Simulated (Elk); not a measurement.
An Elk run on LuAu with settings drawn from a wide range, so not all are converged; totals and levels move with the basis, and no second program has checked them. These are results of DFT, LDA (von Barth-Hedin), all-electron APW+lo, Dirac cores, scalar-relativistic bands (Elk 11.2.3 with local patches), not measurements. Elk's input is in atomic units.

Command: `OMP_NUM_THREADS=1 elk` The run took 65 s on 1 thread of Arm Neoverse V1, with other jobs on the host, peak memory 0.11 GiB.

```
tasks
  0
  110
  115

xctype
  5

rgkmax
  7

gmaxvr
  16

lmaxapw
  10

lmaxo
  8

lmaxi
  4

nrmtscf
  1.5

nempty
  8

epspot
  1e-07

epsengy
  0.0001

maxscl
  100

swidth
  0.0005

stype
  3

lradstp
  2

mixtype
  3

hmaxvr
  4

tforce
  .true.

lorbcnd
  .true.

sppath
  './'

avec
  6.60553766863 0.00000000000 0.00000000000
  0.00000000000 6.60553766863 0.00000000000
  0.00000000000 0.00000000000 6.60553766863

atoms
  2
  'Lu.in'
  1
  0.500000000000 0.500000000000 0.500000000000   0.000 0.000 0.000
  'Au.in'
  1
  0.000000000000 0.000000000000 0.000000000000   0.000 0.000 0.000

ngridk
  9 9 9
```

Muffin-tin radii in the species files: Lu 2.38, Au 2.38 bohr.

The cell comes from COD entry 1510226, which wasn't checked; take it as a given geometry.

Spin–orbit coupling is left out, though it moves levels of the heavy atoms by tenths of an eV or more.

Question: What does the run give?

Answer: It converged; total energy -33612.1042 Ha, charge error 0.0009 e; sphere charges Lu1 68.40, Au2 77.07 e; gap none; Lu1 core levels 1s 63105.7, 2s 10733.0, 2p1/2 10246.9, 2p3/2 9130.5, 3s 2428.2, 3p1/2 2212.9, 3p3/2 1974.8, 3d3/2 1608.2, 3d5/2 1556.2, 4s 479.1, 4p1/2 391.5, 4p3/2 337.1, 4d3/2 192.8, 4d5/2 182.8 eV below the Fermi level; 17 SCF iterations.
